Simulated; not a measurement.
# WN: relaxation and properties, part 2 of 3

This session takes WN and sets out to find the equilibrium cell, see whether it has a gap, which orbitals make up the states near it and how charge is shared and compare with the cell as listed.

DFT PBE, scalar-relativistic, plane waves, PAW.

## (3) Rough relaxation on the coarse mesh

File input.yaml:

```yaml
crystal:
  lattice:
    - [0.0, 2.065, 2.065]
    - [2.065, 0.0, 2.065]
    - [2.065, 2.065, 0.0]
  atoms:
    - { symbol: W, position: [0.0, 0.0, 0.0] }
    - { symbol: "N", position: [0.5, 0.5, 0.5] }
basis:
  ecutwfc: 420
kpoints:
  mp_grid: { grid: [8, 8, 8] }
hamiltonian:
  xc: pbe
scf:
  occupations: { method: gaussian, width: 0.1 }
output:
  forces: true
  stress: true
  eigenvalues: true
relax:
  adjacent_minimum: "off"
  f_tol: 0.05
  max_steps: 80
  cell: { stress_tol: 0.5 }
```

Launch:

```sh
> dft run input.yaml --threads 1 --pin off --max-ram 2560MiB --backend cpu --events-out ev --progress --plain --runs-dir out
```

What it wrote:

```text
Warning: RAYON_NUM_THREADS=1 ignored (pool sized by the plan → 1); use --threads N
Engine: dft, aarch64-unknown-linux-gnu
Pseudopotentials: kind: paw
Pseudopotential: W, paw, valence charge 14, recommended cutoff 420 eV (normal), W.paw
Pseudopotential: N, paw, valence charge 5, recommended cutoff 420 eV (normal), N.paw
Functional definition: PBE
  parameter kappa = 0.804
  parameter beta = 0.06672455060314922
  exchange = pbe_x(kappa = kappa, mu = beta*pi^2/3)
  correlation = pbe_c(beta = beta)
Crystal: 2 atoms, lattice volume = 17.611 Å³
Basis set: ecut = 420 eV, 331 PW (Γ), exchange–correlation on 40×40×40 points (8 copies of the dense FFT grid, shifted against one another)
Bands: 14, of which v1, the nominal top of the filled ones, is band 10 counted from 1 (9 counted from 0)
Symmetry: 48 space group operations
Space group: Fm-3m (ITA 225), of the structure as read, at distance tolerance 2.6e-5 Å
k-points: 29 of 512
Non-local potential: W, projectors of the file, l = 0: 3, l = 1: 2, l = 2: 2, l = 3: 1
Non-local potential: N, projectors of the file, l = 0: 2, l = 1: 2, l = 2: 1
PAW form: soft (Blöchl's): semilocal exchange-correlation on the pseudo side does not see the compensation charge
PAW one-centre angular grid: W, 590 points (default); XC on 64 Gauss nodes
PAW one-centre angular grid: N, 110 points (default); XC on 64 Gauss nodes
Initial density: superposition of atomic densities (neutral atoms: chi_scale 0, normalization atom), corrected by the library's trained network
Initial wavefunctions: pseudopotential atomic-orbital guess
Functional: x = pbe(κ = 0.804, μ = 0.2195149727645171), c = pbe(β = 0.06672455060314922)
SCF iter   1: F=—  HF=-10767.544010 eV  |F-HF|=—  |Δ(HF+E_count)|=         —  Δρ=4.91e-3  dr2=1.88e-3  ethr=1.77e-3  ⟨swp⟩=5.1  Hψ=1951  notcnv=0
preconditioner: auto → none  [insulator: Δε(μ)=0.430 eV  Ē_g=12.981 eV  σ=0.100 eV  W_gap=0.94  n_scr=8 (ndim 8)  ℏωp=29.3 eV  f_vac=0.000  D(μ)=0.24/eV (n_scr^D=0)  ε∞_Penn≈6.1]
SCF iter   2: F=—  HF=-10767.544302 eV  |F-HF|=—  |Δ(HF+E_count)|=   2.91e-4  Δρ=2.34e-3  dr2=3.39e-4  ethr=9.90e-6  ⟨swp⟩=1.9  Hψ=743  notcnv=0
SCF iter   3: F=—  HF=-10767.544418 eV  |F-HF|=—  |Δ(HF+E_count)|=   1.16e-4  Δρ=3.04e-4  dr2=6.36e-6  ethr=1.79e-6  ⟨swp⟩=2.2  Hψ=552  notcnv=0
SCF iter   4: F=—  HF=-10767.544412 eV  |F-HF|=—  |Δ(HF+E_count)|=   5.28e-6  Δρ=5.72e-5  dr2=1.82e-7  ethr=3.35e-8  ⟨swp⟩=2.4  Hψ=639  notcnv=0
iter 5 did not close the SCF: its close was put off for the readings that it lacked (scf_convergence_deferred on its scf_iter line)
SCF iter   5: F=-10767.544412 eV  HF=-10767.544412 eV  |F-HF|=6.75e-10  |Δ(HF+E_count)|=   1.20e-7  Δρ=5.66e-6  dr2=3.16e-9  ethr=9.57e-10  ⟨swp⟩=2.0  Hψ=658  notcnv=0
SCF iter   6: F=-10767.544412 eV  HF=-10767.544412 eV  |F-HF|=9.09e-12  |Δ(HF+E_count)|=  1.16e-10  Δρ=4.23e-7  dr2=1.10e-11  ethr=1.66e-11  ⟨swp⟩=2.6  Hψ=1333  notcnv=0
SCF 1 converged in 6 iterations: F = -10767.544412 eV  dr2 = 1.10e-11
relax step   1: F+E_penalty+E_count = -10767.54441244 eV  Δ(F+E_penalty+E_count) = +0.000e0 eV  max|allowed force component| = 2.695e-30 eV/Å  Δτ_max = 0.0000 Å  P = +78.904 GPa  Ω = 17.611 Å³  (6 SCF iters, dr2 threshold 1.00e-7 eV, accepted)
Crystal: 2 atoms, lattice volume = 20.314 Å³
Basis set: ecut = 420 eV, 411 PW (Γ), exchange–correlation on 40×40×40 points (8 copies of the dense FFT grid, shifted against one another)
Initial density: handed on by an earlier stage of this run
Initial wavefunctions: those handed on with the density
iter 1 solved again at ethr=1.43e-3 eV; its pass at ethr=3.10e-3 eV (dr2=2.71e-1 eV) is discarded
SCF iter   1: F=—  HF=-10768.223322 eV  |F-HF|=—  |Δ(HF+E_count)|=         —  Δρ=3.56e-2  dr2=2.72e-1  ethr=1.43e-3  ⟨swp⟩=1.0  Hψ=2576  notcnv=0
preconditioner: auto → none  [insulator: Δε(μ)=0.274 eV  Ē_g=11.257 eV  σ=0.100 eV  W_gap=0.59  n_scr=8 (ndim 8)  ℏωp=27.3 eV  f_vac=0.000  D(μ)=0.64/eV (n_scr^D=0)  ε∞_Penn≈6.9]
SCF iter   2: F=—  HF=-10768.171013 eV  |F-HF|=—  |Δ(HF+E_count)|=   5.23e-2  Δρ=1.42e-2  dr2=4.97e-2  ethr=1.43e-3  ⟨swp⟩=2.1  Hψ=533  notcnv=0
SCF iter   3: F=—  HF=-10768.159647 eV  |F-HF|=—  |Δ(HF+E_count)|=   1.14e-2  Δρ=1.61e-3  dr2=3.89e-4  ethr=2.62e-4  ⟨swp⟩=2.1  Hψ=605  notcnv=0
SCF iter   4: F=—  HF=-10768.159579 eV  |F-HF|=—  |Δ(HF+E_count)|=   6.78e-5  Δρ=2.92e-4  dr2=1.08e-5  ethr=2.05e-6  ⟨swp⟩=2.0  Hψ=611  notcnv=0
SCF iter   5: F=—  HF=-10768.159566 eV  |F-HF|=—  |Δ(HF+E_count)|=   1.31e-5  Δρ=2.98e-5  dr2=6.73e-8  ethr=5.66e-8  ⟨swp⟩=2.6  Hψ=595  notcnv=0
SCF iter   6: F=-10768.159566 eV  HF=-10768.159566 eV  |F-HF|=1.96e-9  |Δ(HF+E_count)|=   4.51e-8  Δρ=3.71e-6  dr2=2.48e-9  ethr=3.54e-10  ⟨swp⟩=3.0  Hψ=1543  notcnv=0
SCF 2 converged in 6 iterations: F = -10768.159566 eV  dr2 = 2.48e-9
relax step   2: F+E_penalty+E_count = -10768.15956568 eV  Δ(F+E_penalty+E_count) = -6.152e-1 eV  max|allowed force component| = 6.196e-30 eV/Å  Δτ_max = 0.0000 Å  P = +4.017 GPa  Ω = 20.314 Å³  energy of the carried Pulay correction = -9.303e-3 eV  (6 SCF iters, dr2 threshold 2.00e-7 eV, accepted)
Crystal: 2 atoms, lattice volume = 20.483 Å³
iter 1 solved again at ethr=3.70e-6 eV; its pass at ethr=3.10e-3 eV (dr2=7.02e-4 eV) is discarded
SCF iter   1: F=—  HF=-10768.161774 eV  |F-HF|=—  |Δ(HF+E_count)|=         —  Δρ=1.78e-3  dr2=6.84e-4  ethr=3.70e-6  ⟨swp⟩=2.0  Hψ=2177  notcnv=0
preconditioner: auto → none  [insulator: Δε(μ)=0.106 eV  Ē_g=11.258 eV  σ=0.100 eV  W_gap=0.54  n_scr=8 (ndim 8)  ℏωp=27.2 eV  f_vac=0.000  D(μ)=0.52/eV (n_scr^D=0)  ε∞_Penn≈6.8]
SCF iter   2: F=—  HF=-10768.161641 eV  |F-HF|=—  |Δ(HF+E_count)|=   1.33e-4  Δρ=6.72e-4  dr2=1.12e-4  ethr=3.60e-6  ⟨swp⟩=1.2  Hψ=429  notcnv=0
SCF iter   3: F=—  HF=-10768.161599 eV  |F-HF|=—  |Δ(HF+E_count)|=   4.17e-5  Δρ=7.89e-5  dr2=9.42e-7  ethr=5.91e-7  ⟨swp⟩=1.8  Hψ=491  notcnv=0
iter 4 did not close the SCF: its close was put off for the readings that it lacked (scf_convergence_deferred on its scf_iter line)
SCF iter   4: F=-10768.161599 eV  HF=-10768.161599 eV  |F-HF|=4.52e-9  |Δ(HF+E_count)|=   6.81e-8  Δρ=1.38e-5  dr2=2.14e-8  ethr=4.96e-9  ⟨swp⟩=2.2  Hψ=561  notcnv=0
iter 5 did not close the SCF: its close was put off for the readings that it lacked (scf_convergence_deferred on its scf_iter line)
SCF iter   5: F=-10768.161599 eV  HF=-10768.161599 eV  |F-HF|=2.18e-11  |Δ(HF+E_count)|=   2.52e-9  Δρ=1.52e-6  dr2=1.64e-10  ethr=1.13e-10  ⟨swp⟩=2.8  Hψ=632  notcnv=0
SCF iter   6: F=-10768.161599 eV  HF=-10768.161599 eV  |F-HF|=5.46e-12  |Δ(HF+E_count)|=  8.91e-11  Δρ=1.76e-7  dr2=5.64e-12  ethr=1.00e-12  ⟨swp⟩=1.0  Hψ=1126  notcnv=0
SCF 3 converged in 6 iterations: F = -10768.161599 eV  dr2 = 5.64e-12
relax step   3: F+E_penalty+E_count = -10768.16159923 eV  Δ(F+E_penalty+E_count) = -2.034e-3 eV  max|allowed force component| = 4.963e-30 eV/Å  Δτ_max = 0.0000 Å  P = +0.893 GPa  Ω = 20.483 Å³  energy of the carried Pulay correction = -9.840e-3 eV  (6 SCF iters, dr2 threshold 2.00e-7 eV, accepted)
Crystal: 2 atoms, lattice volume = 20.532 Å³
iter 1 solved again at ethr=3.01e-7 eV; its pass at ethr=3.10e-3 eV (dr2=5.72e-5 eV) is discarded
SCF iter   1: F=—  HF=-10768.161612 eV  |F-HF|=—  |Δ(HF+E_count)|=         —  Δρ=5.07e-4  dr2=5.55e-5  ethr=3.01e-7  ⟨swp⟩=2.0  Hψ=2107  notcnv=0
preconditioner: auto → none  [insulator: Δε(μ)=0.106 eV  Ē_g=11.236 eV  σ=0.100 eV  W_gap=0.54  n_scr=8 (ndim 8)  ℏωp=27.2 eV  f_vac=0.000  D(μ)=0.54/eV (n_scr^D=0)  ε∞_Penn≈6.9]
SCF iter   2: F=—  HF=-10768.161585 eV  |F-HF|=—  |Δ(HF+E_count)|=   2.75e-5  Δρ=1.91e-4  dr2=9.16e-6  ethr=2.92e-7  ⟨swp⟩=1.2  Hψ=431  notcnv=0
iter 3 did not close the SCF: its close was put off for the readings that it lacked (scf_convergence_deferred on its scf_iter line)
SCF iter   3: F=-10768.161583 eV  HF=-10768.161583 eV  |F-HF|=3.55e-8  |Δ(HF+E_count)|=   2.04e-6  Δρ=2.23e-5  dr2=7.60e-8  ethr=4.82e-8  ⟨swp⟩=1.8  Hψ=486  notcnv=0
iter 4 did not close the SCF: its close was put off for the readings that it lacked (scf_convergence_deferred on its scf_iter line)
SCF iter   4: F=-10768.161583 eV  HF=-10768.161583 eV  |F-HF|=3.24e-10  |Δ(HF+E_count)|=   5.11e-9  Δρ=3.93e-6  dr2=1.71e-9  ethr=4.00e-10  ⟨swp⟩=2.3  Hψ=572  notcnv=0
iter 5 did not close the SCF: its close was put off for the readings that it lacked (scf_convergence_deferred on its scf_iter line)
SCF iter   5: F=-10768.161583 eV  HF=-10768.161583 eV  |F-HF|=9.09e-12  |Δ(HF+E_count)|=  2.46e-10  Δρ=4.35e-7  dr2=1.30e-11  ethr=9.01e-12  ⟨swp⟩=2.8  Hψ=638  notcnv=0
SCF iter   6: F=-10768.161583 eV  HF=-10768.161583 eV  |F-HF|=0.00e0  |Δ(HF+E_count)|=  1.09e-11  Δρ=5.08e-8  dr2=4.52e-13  ethr=1.00e-12  ⟨swp⟩=1.0  Hψ=928  notcnv=0
SCF 4 converged in 6 iterations: F = -10768.161583 eV  dr2 = 4.52e-13
relax step   4: F+E_penalty+E_count = -10768.16158291 eV  Δ(F+E_penalty+E_count) = +1.631e-5 eV  max|allowed force component| = 2.183e-29 eV/Å  Δτ_max = 0.0000 Å  P = +0.016 GPa  Ω = 20.532 Å³  energy of the carried Pulay correction = -9.994e-3 eV  (6 SCF iters, dr2 threshold 2.00e-7 eV, accepted)
Basis set: ecut = 420 eV, 411 PW (Γ), exchange–correlation on 48×48×48 points (8 copies of the dense FFT grid, shifted against one another)
Initial wavefunctions: pseudopotential atomic-orbital guess (no wavefunctions were taken with the density)
iter 1 solved again at ethr=5.15e-7 eV; its pass at ethr=3.10e-3 eV (dr2=9.78e-5 eV) is discarded
SCF iter   1: F=—  HF=-10768.181407 eV  |F-HF|=—  |Δ(HF+E_count)|=         —  Δρ=1.42e-3  dr2=8.27e-5  ethr=5.15e-7  ⟨swp⟩=2.9  Hψ=2923  notcnv=0
preconditioner: auto → none  [insulator: Δε(μ)=0.111 eV  Ē_g=11.238 eV  σ=0.100 eV  W_gap=0.57  n_scr=8 (ndim 8)  ℏωp=27.2 eV  f_vac=0.000  D(μ)=0.54/eV (n_scr^D=0)  ε∞_Penn≈6.8]
SCF iter   2: F=—  HF=-10768.181485 eV  |F-HF|=—  |Δ(HF+E_count)|=   7.83e-5  Δρ=6.54e-4  dr2=1.20e-5  ethr=4.35e-7  ⟨swp⟩=2.2  Hψ=537  notcnv=0
SCF iter   3: F=—  HF=-10768.181518 eV  |F-HF|=—  |Δ(HF+E_count)|=   3.26e-5  Δρ=8.41e-5  dr2=2.49e-7  ethr=6.32e-8  ⟨swp⟩=2.0  Hψ=558  notcnv=0
SCF iter   4: F=—  HF=-10768.181521 eV  |F-HF|=—  |Δ(HF+E_count)|=   3.14e-6  Δρ=5.81e-6  dr2=4.58e-9  ethr=1.31e-9  ⟨swp⟩=2.1  Hψ=585  notcnv=0
iter 5 did not close the SCF: its close was put off for the readings that it lacked (scf_convergence_deferred on its scf_iter line)
SCF iter   5: F=-10768.181521 eV  HF=-10768.181521 eV  |F-HF|=5.46e-12  |Δ(HF+E_count)|=  8.88e-10  Δρ=1.21e-6  dr2=1.18e-10  ethr=2.41e-11  ⟨swp⟩=2.0  Hψ=658  notcnv=0
SCF iter   6: F=-10768.181521 eV  HF=-10768.181521 eV  |F-HF|=5.46e-12  |Δ(HF+E_count)|=  4.55e-11  Δρ=9.48e-8  dr2=7.82e-13  ethr=1.00e-12  ⟨swp⟩=2.1  Hψ=1198  notcnv=0
SCF 5 converged in 6 iterations: F = -10768.181521 eV  dr2 = 7.82e-13
relax step   5: F+E_penalty+E_count = -10768.18152101 eV  Δ(F+E_penalty+E_count) = -1.994e-2 eV  max|allowed force component| = 2.866e-29 eV/Å  Δτ_max = 0.0000 Å  P = +1.191 GPa  Ω = 20.532 Å³  stress off target by 1.19e0 GPa  SCF on the basis re-selected at this cell (its energy is not comparable with the rows above)  (6 SCF iters)
basis re-selected at this cell: Δ(F+E_penalty+E_count) = -1.994e-2 eV, ΔP = +1.175 GPa vs the last step (what re-selecting the basis moved, of the pressure what is left beyond the Pulay correction that the steps carried, after the strain that the cell walked since its last selection, with what the two solves' SCF thresholds leave and, on support functions, any second-order correction that the steps lacked; it is no measure of the basis error at this ecutwfc). The dense FFT grid was sized anew with the basis: this SCF ran on 24×24×24 points, the steps before it on 20×20×20, so part of this shift can come from that change (see relax.cell in the input reference). This SCF's stress stands 1.19e0 GPa from its target on what of the cell is left free (relax.cell.stress_tol is 5.00e-1 GPa) and its largest allowed force component is 2.87e-29 eV/Å (relax.f_tol is 5.00e-2 eV/Å): not within both, so this SCF does not close the relaxation
Crystal: 2 atoms, lattice volume = 20.598 Å³
iter 1 solved again at ethr=5.43e-7 eV; its pass at ethr=3.10e-3 eV (dr2=1.03e-4 eV) is discarded
SCF iter   1: F=—  HF=-10768.181583 eV  |F-HF|=—  |Δ(HF+E_count)|=         —  Δρ=6.77e-4  dr2=1.00e-4  ethr=5.43e-7  ⟨swp⟩=2.0  Hψ=2113  notcnv=0
preconditioner: auto → none  [insulator: Δε(μ)=0.101 eV  Ē_g=11.201 eV  σ=0.100 eV  W_gap=0.52  n_scr=8 (ndim 8)  ℏωp=27.1 eV  f_vac=0.000  D(μ)=0.55/eV (n_scr^D=0)  ε∞_Penn≈6.9]
SCF iter   2: F=—  HF=-10768.181562 eV  |F-HF|=—  |Δ(HF+E_count)|=   2.04e-5  Δρ=2.54e-4  dr2=1.62e-5  ethr=5.26e-7  ⟨swp⟩=1.2  Hψ=431  notcnv=0
iter 3 did not close the SCF: its close was put off for the readings that it lacked (scf_convergence_deferred on its scf_iter line)
SCF iter   3: F=-10768.181559 eV  HF=-10768.181559 eV  |F-HF|=6.82e-8  |Δ(HF+E_count)|=   3.61e-6  Δρ=3.05e-5  dr2=1.42e-7  ethr=8.54e-8  ⟨swp⟩=1.8  Hψ=493  notcnv=0
iter 4 did not close the SCF: its close was put off for the readings that it lacked (scf_convergence_deferred on its scf_iter line)
SCF iter   4: F=-10768.181559 eV  HF=-10768.181559 eV  |F-HF|=4.82e-10  |Δ(HF+E_count)|=   7.48e-9  Δρ=5.35e-6  dr2=3.01e-9  ethr=7.49e-10  ⟨swp⟩=2.4  Hψ=562  notcnv=0
iter 5 did not close the SCF: its close was put off for the readings that it lacked (scf_convergence_deferred on its scf_iter line)
SCF iter   5: F=-10768.181559 eV  HF=-10768.181559 eV  |F-HF|=1.27e-11  |Δ(HF+E_count)|=  3.77e-10  Δρ=5.48e-7  dr2=1.74e-11  ethr=1.59e-11  ⟨swp⟩=2.7  Hψ=643  notcnv=0
SCF iter   6: F=-10768.181559 eV  HF=-10768.181559 eV  |F-HF|=7.28e-12  |Δ(HF+E_count)|=  2.36e-11  Δρ=5.17e-8  dr2=2.99e-13  ethr=1.00e-12  ⟨swp⟩=1.0  Hψ=928  notcnv=0
SCF 6 converged in 6 iterations: F = -10768.181559 eV  dr2 = 2.99e-13
relax step   6: F+E_penalty+E_count = -10768.18155869 eV  Δ(F+E_penalty+E_count) = -3.768e-5 eV  max|allowed force component| = 2.419e-29 eV/Å  Δτ_max = 0.0000 Å  P = +0.043 GPa  Ω = 20.598 Å³  energy of the carried Pulay correction = -2.170e-4 eV  (6 SCF iters, dr2 threshold 2.00e-7 eV, accepted)
iter 1 solved again at ethr=2.17e-8 eV; its pass at ethr=3.10e-3 eV (dr2=4.12e-6 eV) is discarded
SCF iter   1: F=—  HF=-10768.181801 eV  |F-HF|=—  |Δ(HF+E_count)|=         —  Δρ=2.17e-5  dr2=1.57e-8  ethr=2.17e-8  ⟨swp⟩=3.3  Hψ=3160  notcnv=0
preconditioner: auto → none  [insulator: Δε(μ)=0.104 eV  Ē_g=11.203 eV  σ=0.100 eV  W_gap=0.53  n_scr=8 (ndim 8)  ℏωp=27.1 eV  f_vac=0.000  D(μ)=0.56/eV (n_scr^D=0)  ε∞_Penn≈6.9]
SCF iter   2: F=—  HF=-10768.181796 eV  |F-HF|=—  |Δ(HF+E_count)|=   5.07e-6  Δρ=1.03e-5  dr2=2.68e-9  ethr=8.26e-11  ⟨swp⟩=2.2  Hψ=633  notcnv=0
iter 3 did not close the SCF: its close was put off for the readings that it lacked (scf_convergence_deferred on its scf_iter line)
SCF iter   3: F=-10768.181796 eV  HF=-10768.181796 eV  |F-HF|=6.91e-11  |Δ(HF+E_count)|=   6.40e-9  Δρ=1.05e-6  dr2=4.52e-11  ethr=1.41e-11  ⟨swp⟩=2.0  Hψ=571  notcnv=0
iter 4 did not close the SCF: its close was put off for the readings that it lacked (scf_convergence_deferred on its scf_iter line)
SCF iter   4: F=-10768.181796 eV  HF=-10768.181796 eV  |F-HF|=5.46e-12  |Δ(HF+E_count)|=  7.46e-11  Δρ=5.75e-8  dr2=7.37e-13  ethr=1.00e-12  ⟨swp⟩=1.0  Hψ=406  notcnv=0
iter 5 did not close the SCF: its close was put off for the readings that it lacked (scf_convergence_deferred on its scf_iter line)
SCF iter   5: F=-10768.181796 eV  HF=-10768.181796 eV  |F-HF|=3.64e-12  |Δ(HF+E_count)|=  1.82e-12  Δρ=1.29e-8  dr2=1.16e-14  ethr=1.00e-12  ⟨swp⟩=1.0  Hψ=406  notcnv=0
iter 6 did not close the SCF: its close was put off for the readings that it lacked (scf_convergence_deferred on its scf_iter line)
SCF iter   6: F=-10768.181796 eV  HF=-10768.181796 eV  |F-HF|=1.82e-12  |Δ(HF+E_count)|=  7.28e-12  Δρ=2.23e-9  dr2=1.08e-15  ethr=1.00e-12  ⟨swp⟩=1.0  Hψ=406  notcnv=0
SCF iter   7: F=-10768.181796 eV  HF=-10768.181796 eV  |F-HF|=3.64e-12  |Δ(HF+E_count)|=  5.46e-12  Δρ=2.34e-10  dr2=3.81e-18  ethr=1.00e-12  ⟨swp⟩=1.0  Hψ=930  notcnv=0
SCF 7 converged in 7 iterations: F = -10768.181796 eV  dr2 = 3.81e-18
relax step   7: F+E_penalty+E_count = -10768.18179563 eV  Δ(F+E_penalty+E_count) = -2.369e-4 eV  max|allowed force component| = 2.077e-29 eV/Å  Δτ_max = 0.0000 Å  P = +0.047 GPa  Ω = 20.598 Å³  stress off target by 4.65e-2 GPa  SCF on the basis re-selected at this cell (its energy is not comparable with the rows above)  (7 SCF iters)
basis re-selected at this cell: Δ(F+E_penalty+E_count) = -2.369e-4 eV, ΔP = +0.004 GPa vs the last step (what re-selecting the basis moved, of the pressure what is left beyond the Pulay correction that the steps carried, after the strain that the cell walked since its last selection, with what the two solves' SCF thresholds leave and, on support functions, any second-order correction that the steps lacked; it is no measure of the basis error at this ecutwfc). This SCF's stress stands 4.65e-2 GPa from its target on what of the cell is left free (relax.cell.stress_tol is 5.00e-1 GPa) and its largest allowed force component is 2.08e-29 eV/Å (relax.f_tol is 5.00e-2 eV/Å): within both
SCF converged after 7 iterations
Free energy (F): -10768.181796 eV
Harris-Foulkes:  -10768.181796 eV  (|F-HF|=3.64e-12)
Internal energy: -10768.179003 eV  (E = F + TS)
E sigma→0 (E₀):  -10768.180399 eV
Entropy (-TS):   -0.002793 eV (-1.396 meV/atom)
Fermi energy:    22.796683 eV
--- Per-component energies (eV) ---
  E_band       = -44.313470
  E_kinetic    = 584.927590
  E_local      = -690.840676  (includes V_loc(G=0)·N_el)
  E_nonlocal   = 46.396230
  E_hartree    = 237.858635
  E_xc         = -327.507607
  E_vxc        = -315.964411  (∫ρ·V_xc dr)
  E_paw        = -8690.050876  (= ΣΔE_a)
  E_vpaw       = -144.549539  (= ΣTr[D̂ρ^β])
  E_aug_tail   = 0.000065  (compensation charges beyond the density's cutoff)
  E_ewald      = -1928.962366
  E_smearing   = -0.002793  (= −TS)
  E_closure    = 0.000000  (closes the sum)
  Σ components = -10768.181796   (vs F -10768.181796, Δ=0.00e0)
--- Forces (eV/Å), atoms counted from 1 ---
  atom   1  W     -0.00000000     0.00000000     0.00000000
  atom   2  N      0.00000000    -0.00000000     0.00000000
  max |Σ_I F_I| component: 3.42e-29 eV/Å
--- Stress (GPa, compression-positive) ---
        0.046525      -0.000000      -0.000000
       -0.000000       0.046525       0.000000
       -0.000000       0.000000       0.046525
  P = ⅓ Tr σ = 0.0465 GPa (0.465 kbar)
--- Band table (eV; the first three rows and the last of 29) ---
  k-point 0: bands = ["-52.9077", "-16.9356", "-16.9356", "-16.9356", "3.4491", "18.7137", "18.7137", "18.7137", "19.6721", "19.6721", "19.6721", "21.5912", "21.5912", "24.1730"]
  k-point 1: bands = ["-52.9015", "-17.0370", "-16.9457", "-16.9457", "3.8058", "16.9859", "17.4594", "17.4594", "20.1947", "20.1947", "20.4304", "23.1134", "23.1134", "25.2152"]
  k-point 2: bands = ["-52.8867", "-17.2748", "-16.9698", "-16.9698", "4.7442", "14.6382", "15.9521", "15.9521", "21.2538", "21.2967", "21.2967", "25.6811", "25.6811", "27.0225"]
  k-point 28: bands = ["-52.8518", "-17.3369", "-17.3369", "-17.1761", "5.4544", "14.8022", "15.3942", "15.3942", "21.8203", "21.8203", "24.8059", "25.5941", "25.9995", "32.1193"]
--- Relaxed structure (5 steps of the walk, 5 accepted, 2 SCFs on fresh bases) ---
  F+E_penalty+E_count = -10768.18179563 eV   max|allowed force component| = 2.077e-29 eV/Å   (the final SCF, on the basis selected at the relaxed cell)
  cell:  # Å, volume = 20.5980 Å³
    - [-1.8629952843434396e-33, 2.1756973525102814, 2.1756973525102814]
    - [2.1756973525102814, 7.929671574353656e-34, 2.1756973525102814]
    - [2.1756973525102814, 2.1756973525102814, -1.86618000704801e-33]
  atoms:
    - { symbol: W, position: [-1.5544228768255226e-35, 1.7487257364287572e-35, 4.468965770873815e-35] }
    - { symbol: N, position: [0.49999999999999994, 0.49999999999999994, 0.49999999999999994] }
```

Wall time 5.8 s (1 thread of Arm Neoverse V1, shared host); peak memory 0.28 GiB.

Relaxation path:

```
step  E - E(step 1) (eV/cell)  largest force component (eV/Å)  pressure (GPa)  volume (Å³)
   1                   0.0000                          0.0000           78.90        17.61
   2                  -0.6152                          0.0000            4.02        20.31
   3                  -0.6172                          0.0000            0.89        20.48
   4                  -0.6172                          0.0000            0.02        20.53
   5                  -0.6371                          0.0000            1.19        20.53
   6                  -0.6371                          0.0000            0.04        20.60
   7                  -0.6374                          0.0000            0.05        20.60
```

Step 1 is the start. Steps 5, 7 each repeat the geometry before them on a plane-wave basis chosen anew, so the energy can jump there without any move.

Lengths and angles in the start's conventional setting:

|  | before | after | change |
| --- | --- | --- | --- |
| a (Å) | 4.130 | 4.351 | +5.4 % |
| b (Å) | 4.130 | 4.351 | +5.4 % |
| c (Å) | 4.130 | 4.351 | +5.4 % |
| volume (Å³/atom) | 8.81 | 10.30 | +17.0 % |
| shortest distance (Å) | 2.065 | 2.176 | +5.4 % |
| space group (0.01 Å) | Fm-3m | Fm-3m | same |

Forces and stress were held to the start's 48 operations: a distortion of lower symmetry was not tested.

(Continued in part 3 of 3.)
